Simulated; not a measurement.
WN2 (P-6m2) from a database structure, relaxed with r2SCAN in a plane-wave code. Space group P-6m2 (No. 187), hexagonal; a = 2.910 Å, c = 3.893 Å in the conventional setting, 9.52 Å³ an atom. W is surrounded by 6 N at 2.09 Å and 6 W at 2.91 Å; N is surrounded by 1 N at 1.42 Å and 3 W at 2.09 Å.

The axes x, y and z are those of this cell:
```
W N
1.0
     2.91002    0.00000    0.00000
    -1.45501    2.52015    0.00000
     0.00000    0.00000    3.89282
W N
1 2
Direct
  0.66667 0.33333 0.50000
  0.00000 0.00000 0.81805
  0.00000 0.00000 0.18195
```

Unstrained: With PBE the valence top lies at H and the conduction bottom at k = (0.268, 0.268, -1/2), 1.119 eV higher; the smallest vertical gap, at k = (0.300, 0.300, 1/2), is 1.407 eV. The r2SCAN gap is indirect, 1.245 eV (H to k = (0.268, 0.268, -1/2)), below the direct gap of 1.542 eV at k = (0.300, 0.300, 1/2). HSE06 gives an indirect gap of 1.656 eV, from H to k = (0.268, 0.268, -1/2); the least direct gap is 1.992 eV at k = (0.300, 0.300, 1/2). The lowest empty level at K lies only 5 meV higher, so the place of the conduction bottom isn't settled. Meshes: PBE 12×12×6, r2SCAN 12×12×6, HSE06 9×9×4. Strains are changes of length per length. After each strain the atoms were relaxed again with r2SCAN in this cell and within any symmetry left, so distortions that break it or need a larger cell weren't tested; points keep the names that they have in the unstrained zone. The values are computed, spin-unpolarised, and not measurements.

Q: Apply uniaxial +3.2 % along z, other directions held. How far does the gap move, against the unstrained cell?

A: PBE: the gap goes from 1.119 to 0.757 eV (-0.362 eV). r2SCAN: the gap goes from 1.245 to 0.887 eV (-0.357 eV). HSE06: the gap goes from 1.656 to 1.291 eV (-0.365 eV). The r2SCAN energy rises by 29.8 meV an atom.

Q: Estimate what isotropic -1.91 % on every length does to the gap.

A: PBE: the gap goes from 1.119 to 1.308 eV (+0.189 eV). r2SCAN: the gap goes from 1.245 to 1.421 eV (+0.177 eV); the edges go from H → (0.268, 0.268, -1/2) to H → K. HSE06: the gap goes from 1.656 to 1.731 eV (+0.075 eV); the edges go from H → (0.268, 0.268, -1/2) to H → K. The r2SCAN energy rises by 40.1 meV an atom.

Q: Apply biaxial +2.93 % in x and y, z held. How far does the gap move, against the unstrained cell?

A: PBE: the gap goes from 1.119 to 1.022 eV (-0.097 eV); the edges go from H → (0.268, 0.268, -1/2) to H → K. r2SCAN: the gap goes from 1.245 to 1.083 eV (-0.162 eV); the edges go from H → (0.268, 0.268, -1/2) to H → K. HSE06: the gap goes from 1.656 to 1.345 eV (-0.311 eV); the edges go from H → (0.268, 0.268, -1/2) to H → K. The r2SCAN energy rises by 38.8 meV an atom.

Q: For epitaxial +4.13 % in the xy plane, how far does the free direction move, and what happens to the gap?

A: The normal strain at zero normal stress is -1.51 %, 0.37 of the in-plane strain with the sign turned. PBE: the gap goes from 1.119 to 0.836 eV (-0.283 eV); the edges go from H → (0.268, 0.268, -1/2) to H → K. r2SCAN: the gap goes from 1.245 to 0.885 eV (-0.359 eV); the edges go from H → (0.268, 0.268, -1/2) to H → K. HSE06: the gap goes from 1.656 to 1.121 eV (-0.535 eV); the edges go from H → (0.268, 0.268, -1/2) to H → K.

Spin-orbit coupling is left out, which matters wherever the heavy atoms make up the band edges.

Where an edge lies off the special points, it is a point of the mesh or the k point where a search put PBE's edge or least direct gap, reused for the other functionals, whose own edges may lie a little apart.

Coordinates of k points refer to the reciprocal vectors of the primitive cell of the runs.

The meshes of the hybrids are coarse, so their gaps aren't converged to the digits shown.

Wall time of the runs with 3 atoms in the input: PBE single point (5 runs), 1.4 to 2 s each; r2SCAN single point (5 runs), 2.9 to 3.7 s each; HSE06 single point (5 runs), 32 to 40 s each. They ran on 4 threads of Arm Neoverse V1. Launch command: `dft run input.yaml --threads 4 --pin off --max-ram 4608MiB --backend cpu --events-out ev --progress --plain --runs-dir out`. This isn't a like-for-like benchmark. The hosts were shared with other jobs. The program was a development build.
